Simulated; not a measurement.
**Stress against strain in SnS**

```xyz
2
Lattice="0.0000 2.9000 2.9000 2.9000 0.0000 2.9000 2.9000 2.9000 0.0000" Properties=species:S:1:pos:R:3 pbc="T T T"
Sn    2.9000    2.9000    2.9000
S     0.0000    0.0000    0.0000
```

Atoms are numbered in the order listed.

Conventional cell: a = 5.800 Å, b = 5.800 Å, c = 5.800 Å, α = 90.00°, β = 90.00°, γ = 90.00°. Sn (atom 1) has 6 S at 2.90 Å as nearest neighbours. S (atom 2) has 6 Sn at 2.90 Å as nearest neighbours.

The cell is COD entry 1537798, as deposited and not checked against the literature; nothing was relaxed.

No spin–orbit coupling, which matters for the heavy atoms here.

Level of theory: DFT, PBEsol, all-electron LAPW, scalar-relativistic.

Sampling and basis: a Γ-centred 9×9×9 k mesh, Fermi–Dirac smearing of 0.03 eV, basis error target 0.5 meV/atom, no spin polarisation.

The strain is applied along the Cartesian axes of the cell as listed (the other components stay zero). Fractional coordinates are held (clamped ions).

σ is the change of stress from the unstrained cell, whose pressure is -1.68 GPa (positive in compression); in σ tension is positive, so slopes are stress–strain coefficients at that pressure.

Only quantities that a quadratic follows smoothly over the whole series are listed; rougher ones are left out.

| εzz | σzz (GPa) | σxx (GPa) |
| --- | --- | --- |
| -0.0300 | -4.88 | -0.43 |
| -0.0100 | -1.44 | -0.14 |
| 0.0000 | 0.00 | 0.00 |
| 0.0100 | 1.27 | 0.14 |
| 0.0200 | 2.37 | 0.28 |
| 0.0300 | 3.34 | 0.42 |

(1) Fit the series and read off the stiffness at zero strain.

(2) One run, at εzz = -0.0200, is withheld. Predict its row.

## Answers

(1) Least-squares fits y = p0 + p1 x + p2 x² to the rows give σzz (GPa): p1 = 137, p2 = -860; σxx (GPa): p1 = 14.1, p2 = -6. So C11 = 137 GPa and C12 = 14 GPa, which gives B = (C11 + 2 C12)/3 = 55 GPa.

(2) The fits give -3.08, -0.29; the run gave -3.06, -0.28.

Run times: 7 timed runs behind this (inputs of 2 atoms) took 11 to 23 s of wall time each (median 18 s), on one thread of various Arm Neoverse and Intel Xeon processors. Launch command: `dft run input.yaml --threads 1 --pin off --max-ram 3072MiB --backend cpu --events-out ev --progress --plain --runs-dir out`. The hosts were shared, so the times are rough. The program was a development build.
